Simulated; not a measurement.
**Stiffness of YTl from strained cells**

```yaml
crystal:
  lattice:
    - [3.77760, 0.00000, 0.00000]
    - [0.00000, 3.77760, 0.00000]
    - [0.00000, 0.00000, 3.77760]
  atoms:
    - { symbol: Y, position: [0.50000, 0.50000, 0.50000] }
    - { symbol: Tl, position: [0.00000, 0.00000, 0.00000] }
```

Atoms are numbered in the order listed.

Structure from Materials Project entry mp-11575 (possibly hypothetical), not relaxed further.

No spin–orbit coupling, which matters for the heavy atoms here.

All numbers below come from DFT, r2SCAN, all-electron LAPW, scalar-relativistic.

Settings: a Γ-centred 11×11×11 k mesh, Fermi–Dirac smearing of 0.08 eV, basis error target 0.5 meV/atom, no spin polarisation.

The unstrained cell is at 0.11 GPa. Large strains and very small stresses are left out. Each strain is applied once, with fractional coordinates held (clamped ions), and σ below is the change of stress, positive in tension. One finite strain gives stress–strain coefficients at this pressure with an error of the order of the strain times third-order constants, a few per cent for each per cent of strain. In a metal the k mesh adds noise of tens of per cent to soft shears.

Estimate the stiffness probed by this change, and the stress that it gives: equal xy, yz and zx engineering shear strains of -1 %.

σxy = -0.37 GPa and γxy = 2εxy = -0.0100, so C44 (clamped ions) = σxy/γxy = 37 GPa.

Run times: of two timed runs behind this (inputs of 2 atoms), the shorter needed 34 s of wall time and the longer 71 s, on one thread (processor not recorded). The program was a development build.
